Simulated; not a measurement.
The system is LuNiC2.

```
Lu Ni C
1.0
     3.44770    0.00000    0.00000
     0.00000    2.22836    2.95700
     0.00000   -2.22836    2.95700
Lu Ni C
1 1 2
Direct
  0.00000 0.99823 0.99823
  0.50000 0.38891 0.38891
  0.50000 0.54479 0.85307
  0.50000 0.85307 0.54479
```

The cell is a database's computed one.

Below is the output of the program for this cell. Logs are shortened: lines on timing, memory, paths and dates and some standing lists are left out, and cuts for length are marked.

```text
Warning: RAYON_NUM_THREADS=2 ignored (pool sized by the plan → 2); use --threads N
Engine: dft, x86_64-unknown-linux-gnu
Pseudopotentials: kind: paw
Pseudopotential: Lu, paw, valence charge 25, recommended cutoff 420 eV (normal), Lu.paw
Pseudopotential: Ni, paw, valence charge 18, recommended cutoff 420 eV (normal), Ni.paw
Pseudopotential: C, paw, valence charge 4, recommended cutoff 420 eV (normal), C.paw
Functional definition: PBE
  parameter kappa = 0.804
  parameter beta = 0.06672455060314922
  exchange = pbe_x(kappa = kappa, mu = beta*pi^2/3)
  correlation = pbe_c(beta = beta)
Crystal: 4 atoms, lattice volume = 45.436 Å³
Basis set: ecut = 420 eV, 893 PW (Γ), exchange–correlation on 48×50×50 points (8 copies of the dense FFT grid, shifted against one another)
Bands: 32, of which v1, the nominal top of the filled ones, is band 26 counted from 1 (25 counted from 0)
Symmetry: 4 space group operations
Space group: Amm2 (ITA 38), of the structure as read, at distance tolerance 3.6e-5 Å
Magnetic group: BNS 38.187 (UNI 285), of the structure as read, at distance tolerance 3.6e-5 Å
k-points: 105 of 512 (time reversal used)
Non-local potential: Lu, projectors of the file, l = 0: 3, l = 1: 2, l = 2: 2, l = 3: 3
Non-local potential: Ni, projectors of the file, l = 0: 3, l = 1: 2, l = 2: 3, l = 3: 1
Non-local potential: C, projectors of the file, l = 0: 2, l = 1: 2, l = 2: 1
PAW form: soft (Blöchl's): semilocal exchange-correlation on the pseudo side does not see the compensation charge
PAW one-centre angular grid: Lu, 590 points (default); XC on 64 Gauss nodes
PAW one-centre angular grid: Ni, 590 points (default); XC on 64 Gauss nodes
PAW one-centre angular grid: C, 110 points (default); XC on 64 Gauss nodes
Initial density: superposition of atomic densities (chi_scale 0.1, normalization cell, long waves kept (reshape's long-wave potential 0.00 eV rms))
Starting moments: Σ|m| = 1 μB on 1 of 4 sites
Initial wavefunctions: pseudopotential atomic-orbital guess
[... 23 lines left out ...]
Absolute magnetization: 0.0000 μB (∫|ρ↑−ρ↓|, with the PAW one-centre terms)
Spin contamination: 0.0000 ħ² per cell (⟨S²⟩ above its minimum at these occupations)
Per-site moments (μB) at R_I (Å): [(7.592281801956403e-8, 1.0578613314700311), (1.4940943114287412e-6, 0.7868032991632538), (1.3401283935432756e-8, 0.5667444825872413), (1.3401283473412792e-8, 0.5667444825872413)]
Free energy (F): -21075.241409 eV
Harris-Foulkes:  -21075.241409 eV  (|F-HF|=8.55e-8)
Internal energy: -21075.240890 eV  (E = F + TS)
E sigma→0 (E₀):  -21075.241149 eV
Entropy (-TS):   -0.000520 eV (-0.130 meV/atom)
Fermi energy:    16.992271 eV
--- Per-component energies (eV) ---
  E_band       = -184.522383
  E_kinetic    = 884.399399
  E_local      = -10310.236527  (includes V_loc(G=0)·N_el)
  E_nonlocal   = 1260.683974
  E_hartree    = 4325.668348
  E_xc         = -402.626283
  E_vxc        = -491.542977  (∫ρ·V_xc dr)
  E_paw        = -9198.338476  (= ΣΔE_a)
  E_vpaw       = -179.140304  (= ΣTr[D̂ρ^β])
  E_aug_tail   = 0.000594  (compensation charges beyond the density's cutoff)
  E_ewald      = -7634.791918
  E_smearing   = -0.000520  (= −TS)
  E_closure    = -0.000000  (closes the sum)
  Σ components = -21075.241409   (vs F -21075.241409, Δ=0.00e0)
--- Forces (eV/Å), atoms counted from 1 ---
  atom   1  Lu     0.00000000    -0.00000000     0.03293982
  atom   2  Ni     0.00000000     0.00000000    -0.07571024
  atom   3  C      0.00000000    -0.04550048     0.02141084
  atom   4  C      0.00000000     0.04550048     0.02141084
  max |Σ_I F_I| component: 5.13e-5 eV/Å
--- Stress (GPa, compression-positive) ---
        3.152970       0.000000      -0.000000
        0.000000       5.057042      -0.000000
       -0.000000      -0.000000       4.637720
  P = ⅓ Tr σ = 4.2826 GPa (42.826 kbar)
--- Band table (eV; the first three rows and the last of 210) ---
  k-point 0 ↑: bands = ["-87.1401", "-47.7575", "-47.6871", "-47.1792", "-39.1701", "-9.8952", "-9.8385", "-9.8129", "0.6852", "8.2281", "9.7239", "11.1831", "11.8549", "11.9773", "12.0013", "12.0592", "12.0848", "12.1175", "12.3394", "13.1737", "13.2961", "14.2633", "14.6146", "14.7763", "15.6240", "17.3422", "17.5476", "19.1348", "20.9660", "21.1632", "21.5288", "22.3264"]
  k-point 1 ↑: bands = ["-87.1401", "-47.7576", "-47.6872", "-47.1792", "-39.1694", "-9.8925", "-9.8582", "-9.8214", "0.7829", "7.9818", "9.8664", "11.3200", "11.8344", "11.9721", "12.0099", "12.0590", "12.0850", "12.1166", "12.3702", "13.0448", "13.3900", "14.3030", "14.3845", "14.6260", "15.4620", "17.3540", "17.9757", "19.0769", "20.9116", "21.1204", "21.6499", "22.6576"]
  k-point 2 ↑: bands = ["-87.1401", "-47.7577", "-47.6873", "-47.1791", "-39.1678", "-9.9232", "-9.8857", "-9.8233", "1.0308", "7.4838", "10.1776", "11.5457", "11.7792", "11.9645", "12.0338", "12.0563", "12.0874", "12.1160", "12.4223", "12.7703", "13.5523", "13.7227", "14.3721", "14.6808", "15.2509", "17.3249", "18.7303", "18.8907", "21.0832", "21.0879", "21.8458", "22.4607"]
  k-point 104 ↓: bands = ["-87.1400", "-47.7579", "-47.6878", "-47.1809", "-39.1506", "-10.1887", "-9.9526", "-9.8930", "1.6636", "8.4328", "9.3261", "10.8929", "11.4222", "12.0253", "12.0518", "12.0600", "12.0603", "12.0639", "12.0944", "12.1207", "13.0398", "13.5860", "14.6365", "15.3028", "15.3255", "16.1149", "18.6968", "21.3474", "22.5478", "22.7393", "23.1274", "23.5530"]
```

What input gives this log?

Single point with PBE, collinear spin, ferromagnetic start. The files as run (others can give the same):

input.yaml
```yaml
crystal:
  lattice:
    - [3.44770319, 0.0, 0.0]
    - [0.0, 2.22836484, 2.95699915]
    - [0.0, -2.22836484, 2.95699915]
  atoms:
    - { symbol: Lu, position: [0.0, 0.99823287, 0.99823287] }
    - { symbol: Ni, position: [0.5, 0.38890523, 0.38890523], spin: 1.0 }
    - { symbol: C, position: [0.5, 0.54479085, 0.85307206] }
    - { symbol: C, position: [0.5, 0.85307206, 0.54479085] }
hamiltonian:
  xc: pbe
  pseudopotentials: { kind: paw }
magnetization:
  spin_polarized: true
kpoints:
  mp_grid: { grid: [8, 8, 8] }
scf:
  occupations: { method: gaussian, width: 0.024 }
output:
  forces: true
  stress: true
  eigenvalues: true
```

Potentials or basis: built-in PAW.
Launch:
```console
$ dft run input.yaml --threads 2 --pin off --max-ram 5632MiB --backend cpu --events-out ev --progress --plain --runs-dir out
```

Caveat: spin-orbit coupling is left out, which moves the levels of the heavy elements; the starting moments weren't kept.

Time and hardware: the PBE single point behind this (4 atoms in its input) needed 27 s of wall time on 2 threads of Intel Xeon Platinum 8375C (Ice Lake), with a peak memory of 0.63 GiB. The host was shared with other jobs. The program was a development build.
